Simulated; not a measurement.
Crystal: NbTe2.

```
Te Nb
1.0
     3.72046    0.00000    0.00000
    -1.86023    3.22202    0.00000
     0.00000    0.00000    7.14827
Te Nb
2 1
Direct
  0.33333 0.66667 0.25437
  0.66667 0.33333 0.74563
  0.00000 0.00000 0.00000
```

Measurements of this composition are mostly on another form, of space group No. 12.

```yaml
Program: an electronic-structure code
Task: relaxation of cell and atoms
Functional: HSE06
Potentials_or_basis: built-in PAW
Cutoff: "420 eV (not typed: the program's choice for these potentials)"
k_mesh: 6 × 6 × 2
Occupations: fermi-dirac, width 0.05 eV
Spin: no spin polarisation
```

At the start: volume 28.56 Å³/atom.

Where does the relaxation end?

It ends after 7 steps and the volume is 28.23 Å³/atom (-1.2 %); space group P-3m1 (No. 164, to 0.05 Å).

The path:
```csv
step,energy change (eV),largest force (eV/Å),volume (Å³)
1,0.0000,0.2773,85.69
2,-0.0333,0.0428,83.09
3,-0.0342,0.0170,83.38
4,-0.0347,0.0048,83.93
5,-0.0348,0.0000,84.53
6,-0.0347,0.0002,84.69
7,-0.0345,0.0002,84.69
```

Final structure:
```cif
data_structure
_symmetry_space_group_name_H-M 'P 1'
_symmetry_Int_Tables_number 1
_cell_length_a 3.6399
_cell_length_b 3.6399
_cell_length_c 7.3816
_cell_angle_alpha 90.000
_cell_angle_beta 90.000
_cell_angle_gamma 120.000
_cell_volume 84.69
loop_
_atom_site_label
_atom_site_type_symbol
_atom_site_fract_x
_atom_site_fract_y
_atom_site_fract_z
_atom_site_occupancy
Te1 Te 0.33333 0.66667 0.24792 1
Te2 Te 0.66667 0.33333 0.75208 1
Nb1 Nb 0.00000 0.00000 0.00000 1
```

Caveat: the k mesh is coarse (spacing up to 0.44 Å⁻¹), so the values aren't converged, least of all with exact exchange; the plane-wave basis is chosen anew once the cell has moved, so the energies of steps on either side of that aren't comparable; this functional lacks dispersion, which binds the layers, so the pressure and a relaxed spacing across them are unreliable; the PAW data sets come from PBE, with cores solved anew for the run's functional, which leaves a small shift of forces and pressure.

Run time: the HSE06 cell relaxation behind this (3 atoms in its input) took 1.8 min of wall time on one NVIDIA H100 GPU, with 2 threads of AMD EPYC 7R13 (Zen 3). The host was shared, and the program was a development build.
